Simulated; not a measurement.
InPt3 (Yixunite):

```
CELL_PARAMETERS angstrom
3.98800 0.00000 0.00000
0.00000 3.98800 0.00000
0.00000 0.00000 3.98800
ATOMIC_POSITIONS crystal
Pt 0.50000 0.00000 0.50000
Pt 0.00000 0.50000 0.50000
Pt 0.50000 0.50000 0.00000
In 0.00000 0.00000 0.00000
```

* Program: an electronic-structure code
* Task: single point
* Functional: PBEsol
* Potentials or basis: all-electron LAPW, scalar-relativistic
* Cutoff: 260 eV (chosen from the basis error)
* Basis error allowed: 0.001 eV/atom
* k mesh: 7 × 7 × 7
* Occupations: fermi-dirac, width 0.05 eV
* Spin: no spin polarisation

On this cell: pressure 0.9 GPa; largest force zero by symmetry; band gap on the k mesh none (metal or under the smearing width).

The same run follows on a disturbed copy (atoms moved at random, drawn with an rms of 0.05 Å):

```
CELL_PARAMETERS angstrom
3.98800 0.00000 0.00000
0.00000 3.98800 0.00000
0.00000 0.00000 3.98800
ATOMIC_POSITIONS crystal
Pt 0.50603 0.98981 0.50909
Pt 0.99686 0.49858 0.50899
Pt 0.50158 0.50042 0.00604
In 0.00379 0.99800 0.98825
```

**Question.** What changes?

**Answer.** The energy (extrapolated to zero smearing) moves by +11.0 meV/atom; pressure 1.4 GPa; largest force 0.723 eV/Å; band gap on the k mesh none (metal or under the smearing width).

Forces in eV/Å, atoms in the order of the input:
```
Pt  -0.239  0.415 -0.489
Pt   0.291 -0.239 -0.485
Pt  -0.101 -0.291  0.263
In   0.050  0.115  0.712
```

Stress tensor (GPa, compression positive):
```
 1.39 -0.11  0.06
-0.11  1.43 -0.02
 0.06 -0.02  1.40
```

Time and hardware: of two timed runs behind this (PBEsol single point; inputs of 4 atoms), the shorter needed 24 s of wall time and the longer 7.3 min, on 2 threads of Arm Neoverse V2. Launch command: `dft run input.yaml --threads 2 --pin off --max-ram 8192MiB --backend cpu --events-out ev --progress --plain --runs-dir out`. The hosts were shared, so the times are rough. The program was a development build.
